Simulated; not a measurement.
# B2W: strong compression

One table from this session's results is given with a row withheld; the runs are named, their logs left out.

Program: an electronic-structure code. Level of theory: DFT, PBE, PAW with the program's default frozen-core files, scalar-relativistic. These are calculated values, not measurements.

2 further runs of the same task are left out: 2 that didn't finish.

### The starting structure

Symmetry: P6/mmm, No. 191, hexagonal system. The conventional cell has a = 3.020 Å, b = 3.020 Å, c = 3.050 Å, α = 90.00°, β = 90.00°, γ = 120.00°. B (site symmetry -6m2) has 3 B at 1.74 Å and 6 W at 2.32 Å as nearest neighbours. Around W (site symmetry 6/mmm) lie 12 B at 2.32 Å.

Coordinates:

```cif
data_structure
_symmetry_space_group_name_H-M 'P 1'
_symmetry_Int_Tables_number 1
_cell_length_a 3.0200
_cell_length_b 3.0200
_cell_length_c 3.0500
_cell_angle_alpha 90.000
_cell_angle_beta 90.000
_cell_angle_gamma 120.000
_cell_volume 24.09
loop_
_atom_site_label
_atom_site_type_symbol
_atom_site_fract_x
_atom_site_fract_y
_atom_site_fract_z
_atom_site_occupancy
B1 B 0.33333 0.66667 0.50000 1
B2 B 0.66667 0.33333 0.50000 1
W1 W 0.00000 0.00000 0.00000 1
```

Whether this phase is the stable one at these pressures isn't tested.

Atoms are numbered in the order of the input: B1, B2, W3.

Set-up of the first run:

Input file input.yaml:

```yaml
crystal:
  lattice:
    - [3.02, 0.0, 0.0]
    - [-1.51, 2.6153967194, 0.0]
    - [0.0, 0.0, 3.05]
  atoms:
    - { symbol: B, position: [0.3333333333, 0.6666666667, 0.5] }
    - { symbol: B, position: [0.6666666667, 0.3333333333, 0.5] }
    - { symbol: W, position: [0.0, 0.0, 0.0] }
kpoints:
  mp_grid: { grid: [14, 14, 12] }
  band_path:
    path:
      - [0.0, 0.0, 0.0]
      - [0.5, 0.0, 0.0]
      - [0.3333333333, 0.3333333333, 0.0]
      - [0.0, 0.0, 0.0]
      - [0.0, 0.0, 0.5]
      - [0.5, 0.0, 0.5]
      - [0.3333333333, 0.3333333333, 0.5]
      - [0.0, 0.0, 0.5]
      - [0.5, 0.0, 0.5]
    npoints: 6
scf:
  occupations: { method: fermi_dirac, width: 0.05 }
hamiltonian:
  xc: pbe
  pseudopotentials: { kind: paw }
output:
  forces: true
  stress: true
  eigenvalues: true
  efg: { contact_densities: true }
  populations: true
```

Run with:

```bash
> dft run input.yaml --threads 1 --pin off --max-ram 3072MiB --backend cpu --events-out ev --progress --plain --runs-dir out
```

Among the steps run: Volume scaled by 1, PAW; Volume scaled by 0.85, PAW; Volume scaled by 0.75, PAW; Volume scaled by 0.45, PAW.

One of the session's tables, all rows but one given; the rest of the session is left out.

```
method  volume over the first  volume (Å³/atom)  pressure (GPa)
   PAW                      1             8.030           37.58
   PAW                   0.85                 ?               ?
   PAW                   0.75             6.023          271.10
   PAW                   0.45             3.614         1717.73
```

Estimate the missing values for PAW, 0.85.

The run gave: volume (Å³/atom): 6.826; pressure (GPa): 142.12. In the column «volume (Å³/atom)» it lies between PAW, 0.75 (6.023) and PAW, 1 (8.030).

To keep in mind: Warnings in the runs' records: gradients without spin orbit.

Time and hardware: 4 timed runs behind this (inputs of 3 atoms) took 1.9 to 2.1 s of wall time each, on one thread of AMD EPYC 9R45 (Zen 5). The hosts were shared, so the times are rough. The program was a development build.
